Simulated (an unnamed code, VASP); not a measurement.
# AlN (P6_3mc) in two plane-wave programs, part 2 of 2

Wanted: the spread between two codes on one cell, functional and k mesh. The cell is taken from a series of runs on this material, whose earlier steps may have relaxed, scaled, displaced or heated it; both programs get it as it stands.

VASP 6.6.1 and the unnamed code.

So far: The structure; the unnamed code: single point, r2SCAN.

## (3) VASP: single point, r2SCAN

Level of this step: r2SCAN; plane waves and PAW (Al, N) (VASP).

The same cell, functional, mesh and smearing now go to VASP, with its own data sets.

Lines of VASP's logs that name or quote its potential files are left out.

File INCAR:

```
SYSTEM = AlN
PREC = Accurate
ENCUT = 580
EDIFF = 1E-06
NELM = 120
ISMEAR = -1
SIGMA = 0.01
LREAL = .FALSE.
ALGO = Normal
METAGGA = R2SCAN
LASPH = .TRUE.
NBANDS = 24
LORBIT = 11
LWAVE = .FALSE.
LCHARG = .FALSE.
ISIF = 2
ISYM = 2
GGA_COMPAT = .FALSE.
EFERMI = MIDGAP
LMIXTAU = .TRUE.
KPAR = 8
```

File POSCAR:

```
AlN
1.0
    3.1065218457      0.0000000285      0.0000000000
   -1.5532609475      2.6903268216      0.0000000000
    0.0000000000      0.0000000000      9.9564777200
Al N
4 4
Direct
    0.6667233274      0.3332799975      0.2496707741
    0.3332799975      0.6667233274      0.4996707741
    0.6667233274      0.3332799975      0.7496707741
    0.3332799975      0.6667233274      0.9996707741
    0.6661369149      0.3338664100      0.4403292259
    0.3338664101      0.6661369148      0.1903292259
    0.6661369149      0.3338664100      0.9403292259
    0.3338664101      0.6661369148      0.6903292259
```

File KPOINTS:

```
Points of the shifted mesh
72
Reciprocal
 0.0833333333  0.0833333333  0.2500000000 1
 0.0833333333  0.0833333333  0.7500000000 1
 0.0833333333  0.2500000000  0.2500000000 1
 0.0833333333  0.2500000000  0.7500000000 1
 0.0833333333  0.4166666667  0.2500000000 1
 0.0833333333  0.4166666667  0.7500000000 1
 0.0833333333  0.5833333333  0.2500000000 1
 0.0833333333  0.5833333333  0.7500000000 1
 0.0833333333  0.7500000000  0.2500000000 1
 0.0833333333  0.7500000000  0.7500000000 1
 0.0833333333  0.9166666667  0.2500000000 1
 0.0833333333  0.9166666667  0.7500000000 1
 0.2500000000  0.0833333333  0.2500000000 1
 0.2500000000  0.0833333333  0.7500000000 1
 0.2500000000  0.2500000000  0.2500000000 1
 0.2500000000  0.2500000000  0.7500000000 1
 0.2500000000  0.4166666667  0.2500000000 1
 0.2500000000  0.4166666667  0.7500000000 1
 0.2500000000  0.5833333333  0.2500000000 1
 0.2500000000  0.5833333333  0.7500000000 1
 0.2500000000  0.7500000000  0.2500000000 1
 0.2500000000  0.7500000000  0.7500000000 1
 0.2500000000  0.9166666667  0.2500000000 1
 0.2500000000  0.9166666667  0.7500000000 1
 0.4166666667  0.0833333333  0.2500000000 1
 0.4166666667  0.0833333333  0.7500000000 1
 0.4166666667  0.2500000000  0.2500000000 1
 0.4166666667  0.2500000000  0.7500000000 1
 0.4166666667  0.4166666667  0.2500000000 1
 0.4166666667  0.4166666667  0.7500000000 1
 0.4166666667  0.5833333333  0.2500000000 1
 0.4166666667  0.5833333333  0.7500000000 1
 0.4166666667  0.7500000000  0.2500000000 1
 0.4166666667  0.7500000000  0.7500000000 1
 0.4166666667  0.9166666667  0.2500000000 1
 0.4166666667  0.9166666667  0.7500000000 1
 0.5833333333  0.0833333333  0.2500000000 1
 0.5833333333  0.0833333333  0.7500000000 1
 0.5833333333  0.2500000000  0.2500000000 1
 0.5833333333  0.2500000000  0.7500000000 1
 0.5833333333  0.4166666667  0.2500000000 1
 0.5833333333  0.4166666667  0.7500000000 1
 0.5833333333  0.5833333333  0.2500000000 1
 0.5833333333  0.5833333333  0.7500000000 1
 0.5833333333  0.7500000000  0.2500000000 1
 0.5833333333  0.7500000000  0.7500000000 1
 0.5833333333  0.9166666667  0.2500000000 1
 0.5833333333  0.9166666667  0.7500000000 1
 0.7500000000  0.0833333333  0.2500000000 1
 0.7500000000  0.0833333333  0.7500000000 1
 0.7500000000  0.2500000000  0.2500000000 1
 0.7500000000  0.2500000000  0.7500000000 1
 0.7500000000  0.4166666667  0.2500000000 1
 0.7500000000  0.4166666667  0.7500000000 1
 0.7500000000  0.5833333333  0.2500000000 1
 0.7500000000  0.5833333333  0.7500000000 1
 0.7500000000  0.7500000000  0.2500000000 1
 0.7500000000  0.7500000000  0.7500000000 1
 0.7500000000  0.9166666667  0.2500000000 1
 0.7500000000  0.9166666667  0.7500000000 1
 0.9166666667  0.0833333333  0.2500000000 1
 0.9166666667  0.0833333333  0.7500000000 1
 0.9166666667  0.2500000000  0.2500000000 1
 0.9166666667  0.2500000000  0.7500000000 1
 0.9166666667  0.4166666667  0.2500000000 1
 0.9166666667  0.4166666667  0.7500000000 1
 0.9166666667  0.5833333333  0.2500000000 1
 0.9166666667  0.5833333333  0.7500000000 1
 0.9166666667  0.7500000000  0.2500000000 1
 0.9166666667  0.7500000000  0.7500000000 1
 0.9166666667  0.9166666667  0.2500000000 1
 0.9166666667  0.9166666667  0.7500000000 1
```

The projector-augmented-wave data sets are Al and N (PBE family, release 64).

Started as:

```bash
$ mpirun -np 8 vasp_std
```

Numbers of over 12 decimals in the logs are rounded to 6 here.

The program printed:

```text
[banner, memory and clock lines left out]
running    8 mpi-ranks, on    1 nodes
 distrk:  each k-point on    1 cores,    8 groups
 distr:  one band on    1 cores,    1 groups

 POSCAR found type information on POSCAR AlN
 POSCAR found :  2 types and       8 ions
|                                                                             |
|           W    W    AA    RRRRR   N    N  II  N    N   GGGG   !!!           |
|           W    W   A  A   R    R  NN   N  II  NN   N  G    G  !!!           |
|           W    W  A    A  R    R  N N  N  II  N N  N  G       !!!           |
|           W WW W  AAAAAA  RRRRR   N  N N  II  N  N N  G  GGG   !            |
|           WW  WW  A    A  R   R   N   NN  II  N   NN  G    G                |
|           W    W  A    A  R    R  N    N  II  N    N   GGGG   !!!           |
|                                                                             |
|     For optimal performance we recommend to set                             |
|       NCORE = 2 up to number-of-cores-per-socket                            |
|     NCORE specifies how many cores store one orbital (NPAR=cpu/NCORE).      |
|     This setting can greatly improve the performance of VASP for DFT.       |
|     The default, NCORE=1 might be grossly inefficient on modern             |
|     multi-core architectures or massively parallel machines. Do your        |
|     Unfortunately you need to use the default for GW and RPA                |
|     calculations (for HF NCORE is supported but not extensively tested      |
|     yet).                                                                   |
|                                                                             |

|                                                                             |
|               ----> ADVICE to this user running VASP <----                  |
|                                                                             |
|     You enforced a specific xc type in the INCAR file but a different       |
|     [... a line on the potential file left out ...]
|     I HOPE YOU KNOW WHAT YOU ARE DOING!                                     |
|                                                                             |

 LDA part: xc-table for (None), standard interpolation
 POSCAR, INCAR and KPOINTS ok, starting setup
 FFT: planning ... GRIDC
 FFT: planning ... GRID_SOFT
 FFT: planning ... GRID
 WAVECAR not read
 entering main loop
       N       E                     dE             d eps       ncg     rms          rms(c)
DAV:   1     0.109643659496E+03    0.10964E+03   -0.16480E+04  3456   0.136E+03
DAV:   2    -0.832839555914E+02   -0.19293E+03   -0.18135E+03  4784   0.270E+02
DAV:   3    -0.941320826935E+02   -0.10848E+02   -0.10793E+02  4608   0.669E+01
DAV:   4    -0.942386433408E+02   -0.10656E+00   -0.10653E+00  4096   0.758E+00
DAV:   5    -0.942402311106E+02   -0.15878E-02   -0.15877E-02  4464   0.911E-01    0.178E+01
DAV:   6    -0.798322477089E+02    0.14408E+02   -0.29228E+01  4408   0.301E+01    0.788E+00
DAV:   7    -0.769091682131E+02    0.29231E+01   -0.17000E+00  4240   0.977E+00    0.452E+00
DAV:   8    -0.798862713582E+02   -0.29771E+01   -0.93242E-01  3520   0.867E+00    0.259E+00
DAV:   9    -0.760662093500E+02    0.38201E+01   -0.10140E+00  3456   0.778E+00    0.761E-01
DAV:  10    -0.767962757648E+02   -0.73007E+00   -0.38709E-01  3456   0.442E+00    0.575E-01
DAV:  11    -0.768081192211E+02   -0.11843E-01   -0.85574E-03  4608   0.611E-01    0.749E-01
DAV:  12    -0.767460131324E+02    0.62106E-01   -0.93083E-03  3800   0.730E-01    0.849E-01
DAV:  13    -0.768554786399E+02   -0.10947E+00   -0.12174E-01  3456   0.298E+00    0.719E-01
DAV:  14    -0.769079533487E+02   -0.52475E-01   -0.23633E-02  3456   0.148E+00    0.562E-01
DAV:  15    -0.769124703311E+02   -0.45170E-02   -0.24698E-03  4288   0.497E-01    0.554E-01
DAV:  16    -0.769127953797E+02   -0.32505E-03   -0.37673E-04  3936   0.156E-01    0.483E-01
DAV:  17    -0.769127599544E+02    0.35425E-04   -0.42068E-05  4056   0.654E-02    0.432E-01
DAV:  18    -0.769128025906E+02   -0.42636E-04   -0.33316E-05  3456   0.662E-02    0.353E-01
DAV:  19    -0.769128349472E+02   -0.32357E-04   -0.55615E-06  3648   0.247E-02    0.303E-01
DAV:  20    -0.769127942515E+02    0.40696E-04   -0.10002E-04  4288   0.704E-02    0.121E-01
DAV:  21    -0.769127937478E+02    0.50367E-06   -0.29715E-05  4384   0.413E-02    0.569E-02
DAV:  22    -0.769127967462E+02   -0.29984E-05   -0.11598E-05  4288   0.218E-02    0.294E-02
DAV:  23    -0.769128043404E+02   -0.75942E-05   -0.83030E-06  3488   0.218E-02    0.513E-03
DAV:  24    -0.769128042909E+02    0.49531E-07   -0.12159E-06  3136   0.103E-02
   1 F= -.76912804E+02 E0= -.76912804E+02  d E =0.000000E+00
```

Parts of OUTCAR (step 3):

```text
ion  position               nearest neighbor table
   1  0.667  0.333  0.250-   6 1.89   6 1.89   6 1.89   5 1.90   2 3.07   4 3.07   4 3.07   2 3.07
                             4 3.07   2 3.07
   2  0.333  0.667  0.500-   5 1.89   5 1.89   5 1.89   8 1.90   3 3.07   1 3.07   1 3.07   3 3.07
                             3 3.07   1 3.07
   3  0.667  0.333  0.750-   8 1.89   8 1.89   8 1.89   7 1.90   2 3.07   4 3.07   4 3.07   2 3.07
                             4 3.07   2 3.07
   4  0.333  0.667  1.000-   7 1.89   7 1.89   7 1.89   6 1.90   3 3.07   1 3.07   1 3.07   3 3.07
                             3 3.07   1 3.07
   5  0.666  0.334  0.440-   2 1.89   2 1.89   2 1.89   1 1.90
   6  0.334  0.666  0.190-   1 1.89   1 1.89   1 1.89   4 1.90
   7  0.666  0.334  0.940-   4 1.89   4 1.89   4 1.89   3 1.90
   8  0.334  0.666  0.690-   3 1.89   3 1.89   3 1.89   2 1.90

  LATTYP: Found a hexagonal cell.
 ALAT       =     3.1065218457
 C/A-ratio  =     3.2050242086

 Subroutine GETGRP returns: Found  4 space group operations
 (whereof  2 operations were pure point group operations)

The static configuration has the point symmetry C_1h.
 The point group associated with its full space group is C_2v.

   k-points           NKPTS =     72   k-points in BZ     NKDIM =     72   number of bands    NBANDS=     24

   dimension x,y,z NGX =    24 NGY =   24 NGZ =   80
   dimension x,y,z NGXF=    48 NGYF=   48 NGZF=  160

   ENCUT  =  580.0 eV  42.63 Ry    6.53 a.u.   6.10  6.10 19.55*2*pi/ulx,y,z

   NELECT =      32.0000    total number of electrons

 k-points in reciprocal lattice and weights: Points of the shifted mesh
   0.08333333  0.08333333  0.25000000       0.014
   0.08333333  0.08333333  0.75000000       0.014
   0.08333333  0.25000000  0.25000000       0.014
   0.08333333  0.25000000  0.75000000       0.014
   0.08333333  0.41666667  0.25000000       0.014
   0.08333333  0.41666667  0.75000000       0.014
   0.08333333  0.58333333  0.25000000       0.014
   0.08333333  0.58333333  0.75000000       0.014
   0.08333333  0.75000000  0.25000000       0.014
[...]
0.91666667  0.91666667  0.25000000       0.014
   0.91666667  0.91666667  0.75000000       0.014

 average (electrostatic) potential at core
       1 -74.5170       2 -74.5171       3 -74.5170       4 -74.5171       5 -62.7279
       6 -62.7279       7 -62.7279       8 -62.7279

 E-fermi :   8.6054

 k-point     1 :       0.0833    0.0833    0.2500
  band No.  band energies     occupation
    ...
     12       4.9111      2.00000
     13       5.1736      2.00000
     14       5.2694      2.00000
     15       5.5290      2.00000
     16       5.6867      2.00000
     17      12.0599      0.00000
     18      13.0432      0.00000
     19      14.1785      0.00000
     20      14.4609      0.00000
     21      15.8979      0.00000
    ...

 k-point     2 :       0.0833    0.0833    0.7500
  band No.  band energies     occupation
    ...
     12       4.9111      2.00000
     13       5.1736      2.00000
     14       5.2694      2.00000
     15       5.5290      2.00000
     16       5.6867      2.00000
     17      12.0599      0.00000
     18      13.0432      0.00000
     19      14.1785      0.00000
     20      14.4609      0.00000
     21      15.8979      0.00000
    ...

 k-point     3 :       0.0833    0.2500    0.2500
  band No.  band energies     occupation
    ...
     12       4.2577      2.00000
     13       4.6713      2.00000
     14       5.0662      2.00000
     15       5.1199      2.00000
     16       5.3137      2.00000
     17      12.7449      0.00000
     18      13.0235      0.00000
     19      13.4429      0.00000
     20      13.8963      0.00000
     21      14.9696      0.00000
    ...

  Total       -0.1203398     -0.2231298     -0.0548141     -0.0890188      0.0000000      0.0000000
  in kB       -2.3170468     -4.2961858     -1.0554015     -1.7139845      0.0000000      0.0000000
  external PRESSURE =      -2.5562114 kB  Pullay stress =       0.0000000 kB

  energy-cutoff  :      580.00
  volume of cell :       83.21
      direct lattice vectors                 reciprocal lattice vectors
     3.106521846  0.000000029  0.000000000     0.321903416  0.185851028  0.000000000
    -1.553260948  2.690326822  0.000000000    -0.000000003  0.371702050  0.000000000
     0.000000000  0.000000000  9.956477720     0.000000000  0.000000000  0.100437125

 POSITION                                       TOTAL-FORCE (eV/Angst)
 -----------------------------------------------------------------------------------
      1.55352      0.89663      2.48584         0.027122     -0.015659     -0.021121
     -0.00025      1.79370      4.97496        -0.027122      0.015659     -0.021121
      1.55352      0.89663      7.46408         0.027122     -0.015659     -0.021121
     -0.00025      1.79370      9.95320        -0.027122      0.015659     -0.021121
      1.55079      0.89821      4.38413         0.040861     -0.023591      0.021121
      0.00248      1.79213      1.89501        -0.040861      0.023591      0.021121
      1.55079      0.89821      9.36237         0.040861     -0.023591      0.021121
      0.00248      1.79213      6.87325        -0.040861      0.023591      0.021121
 -----------------------------------------------------------------------------------
    total drift:                                0.000035     -0.007865     -0.050432

  FREE ENERGIE OF THE ION-ELECTRON SYSTEM (eV)
  ---------------------------------------------------
  free  energy   TOTEN  =       -76.9128042909 eV

  energy  without entropy=      -76.9128042909  energy(sigma->0) =      -76.91280429

 total charge
# of ion       s       p       d       tot
------------------------------------------
    1        0.367   0.450   0.000   0.817
    2        0.367   0.450   0.000   0.817
    3        0.367   0.450   0.000   0.817
    4        0.367   0.450   0.000   0.817
    5        1.228   2.675   0.000   3.903
    6        1.228   2.675   0.000   3.903
    7        1.228   2.675   0.000   3.903
    8        1.228   2.675   0.000   3.903
--------------------------------------------------
tot          6.382  12.498   0.000  18.880

[... 3 further parts left out ...]
```

The run ends at a pressure of -0.26 GPa, with forces up to 0.052 eV/Å.

## (4) Side by side

Known differences besides the potentials themselves: VASP keeps PBE cores, the unnamed code makes them for the functional; the cutoff is 500 eV in the unnamed code and 580 eV in VASP. Total energies have different zeros and are not compared.

The two programs side by side:

| quantity | unnamed code | VASP | difference |
| --- | --- | --- | --- |
| gap on the k mesh (eV) | 5.735 | 5.777 | -0.042 |

Forces (eV/Å; atoms numbered as in POSCAR):

```
atom        unnamed x, y, z           VASP x, y, z
 Al1  0.027, -0.016, -0.020  0.027, -0.016, -0.021
 Al2  -0.027, 0.016, -0.020  -0.027, 0.016, -0.021
 Al3  0.027, -0.016, -0.020  0.027, -0.016, -0.021
 Al4  -0.027, 0.016, -0.020  -0.027, 0.016, -0.021
  N5   0.041, -0.023, 0.020   0.041, -0.024, 0.021
  N6   -0.041, 0.023, 0.020   -0.041, 0.024, 0.021
  N7   0.041, -0.023, 0.020   0.041, -0.024, 0.021
  N8   -0.041, 0.023, 0.020   -0.041, 0.024, 0.021
```

The forces differ by 0.8 meV/Å r.m.s., which is 3.3 % of the r.m.s. force of 0.026 eV/Å (both taken over all components). A gap on the mesh is an upper bound, since the band edges may lie between its points.

## (5) What came out

| Property | Result |
| --- | --- |
| difference in gap on the k mesh (single point, r2SCAN) | -0.042 eV |

**Reading.** The difference in gap on the k mesh is -0.042 eV (single point, r2SCAN), within the 0.08 eV picked in this series as the mark of a large difference. How closely two codes agree says nothing of how well the functional describes the real material.

[Lines on the potential files, build, host, timing and source positions are cut from VASP's logs without a mark.]

[Logs are printed without paths, hosts, clocks, repeated set-up lines and the standing remarks that a program may print on its own settings, such as how far it seeks lower states.]

[Hosts, paths, dates, database ids (printed as entryN), source tags and the programs' standing remarks are cut or masked in the printed files.]

[VASP runs that did not converge can be left out without a line of their own.]
